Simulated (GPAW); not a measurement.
# FeBiO3: single point with LDA

The system is FeBiO3.

```
Bi Fe O
1.0
     2.78471    1.60776    2.29756
    -2.78471    1.60776    2.29756
     0.00000   -3.21551    2.29756
Bi Fe O
1 1 3
Direct
  0.00000 0.00000 0.00000
  0.50000 0.50000 0.50000
  0.50000 0.50000 0.00000
  0.50000 0.00000 0.50000
  0.00000 0.50000 0.50000
```

Measurements of this composition are mostly on another form, of space group No. 161.

| Property | Result |
| --- | --- |
| Program | GPAW 26.7.0 |
| Task | single point |
| Functional | LDA |
| Potentials or basis | the program's PAW data sets (release 1.2.1) made for this functional |
| Cutoff | 800 eV |
| Basis | pw |
| k mesh | 7 × 7 × 7 |
| Occupations | gaussian, width 0.02 eV |
| Spin | collinear spin, ferromagnetic start |
| Starting moments | [0.0, 3.0, 0.0, 0.0, 0.0] μB |

```yaml
Pressure: -21.3 GPa
Band_gap_on_the_k_mesh: none (metal or under the smearing width)
Net_moment: 3.26 μB per cell
Site_moments: Bi -0.00; Fe +2.85; O +0.07 μB
```

Stress tensor (GPa, compression positive):
```
-20.96   0.00   0.00
  0.00 -20.96   0.00
  0.00   0.00 -22.02
```

Levels at points of the mesh, in eV from the Fermi level:
Spin up:
| k point | band 19 | band 20 | band 21 | band 22 | band 23 | band 24 | band 25 | band 26 |
| --- | --- | --- | --- | --- | --- | --- | --- | --- |
| (0.00, 0.00, 0.00) | -2.86 | -2.81 | -2.81 | -2.34 | -2.34 | 3.56 | 3.67 | 3.67 |
Spin down:
| k point | band 15 | band 16 | band 17 | band 18 | band 19 | band 20 | band 21 | band 22 | band 23 | band 24 |
| --- | --- | --- | --- | --- | --- | --- | --- | --- | --- | --- |
| (0.00, 0.00, 0.00) | -2.86 | -2.70 | -2.64 | -2.64 | -0.76 | -0.76 | -0.75 | 0.40 | 0.40 | 3.63 |

Run time: 2.2 min on 1 thread of Intel(R) Xeon(R) 6975P-C (Granite Rapids), on a shared host, peak memory 0.38 GiB.

Caveat: so large a pressure means that the cell lies far from this level's equilibrium, or that cutoff or potentials fall short; spin-orbit coupling is left out, which moves the levels of the heavy elements; a cell with one magnetic atom can't hold antiferromagnetic order, which such compounds often take; semilocal functionals often make such compounds metallic where correlation or magnetic order opens a gap, which also shifts bond lengths. With open d or f shells a metallic result of LDA can be an artefact of self-interaction; +U or a hybrid may open a gap.
